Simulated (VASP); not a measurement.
The system is Cu2O (Cuprite).

```
CELL_PARAMETERS angstrom
4.26000 0.00000 0.00000
0.00000 4.26000 0.00000
0.00000 0.00000 4.26000
ATOMIC_POSITIONS crystal
Cu 0.75000 0.25000 0.75000
Cu 0.75000 0.75000 0.25000
Cu 0.25000 0.75000 0.75000
Cu 0.25000 0.25000 0.25000
O 0.50000 0.50000 0.50000
O 0.00000 0.00000 0.00000
```

- Program: VASP 6.6.1
- Task: relaxation of cell and atoms
- Functional: PBEsol
- Potentials or basis: VASP PAW PBE potentials, release 64 (Cu, O)
- Cutoff: 600 eV
- k mesh: 6 × 6 × 6
- Occupations: fermi-dirac, width 0.05 eV
- Spin: no spin polarisation

At the start: pressure -2.5 GPa; volume 12.88 Å³/atom.

**Question.** Where does the relaxation end?

**Answer.** Over 5 steps the energy falls by 2.1 meV/atom and the volume is 12.63 Å³/atom (-2.0 %); space group Pn-3m (No. 224, to 0.05 Å).

The path:
| step | energy change (eV) | largest force (eV/Å) | pressure (GPa) | volume (Å³) |
| --- | --- | --- | --- | --- |
| 1 | 0.0000 | 0.0000 | -2.50 | 77.31 |
| 2 | -0.0100 | 0.0000 | 1.14 | 75.08 |
| 3 | -0.0125 | 0.0000 | 0.07 | 75.75 |
| 4 | -0.0124 | 0.0000 | -0.14 | 75.79 |
| 5 | -0.0124 | 0.0000 | 0.00 | 75.78 |

Final structure:
```cif
data_structure
_symmetry_space_group_name_H-M 'P 1'
_symmetry_Int_Tables_number 1
_cell_length_a 4.2317
_cell_length_b 4.2317
_cell_length_c 4.2317
_cell_angle_alpha 90.000
_cell_angle_beta 90.000
_cell_angle_gamma 90.000
_cell_volume 75.78
loop_
_atom_site_label
_atom_site_type_symbol
_atom_site_fract_x
_atom_site_fract_y
_atom_site_fract_z
_atom_site_occupancy
Cu1 Cu 0.75000 0.25000 0.75000 1
Cu2 Cu 0.75000 0.75000 0.25000 1
Cu3 Cu 0.25000 0.75000 0.75000 1
Cu4 Cu 0.25000 0.25000 0.25000 1
O1 O 0.50000 0.50000 0.50000 1
O2 O 0.00000 0.00000 0.00000 1
```

Caveat: the PAW data sets were made with another functional, which shifts forces and pressure a little.

Time and hardware: the PBEsol cell relaxation behind this (6 atoms in its input) needed 3.5 min of wall time on one MPI rank of Intel Xeon Platinum 8559C (Emerald Rapids). Command: `mpirun -np 1 vasp_std > vasp.out`. The host was shared with other jobs.
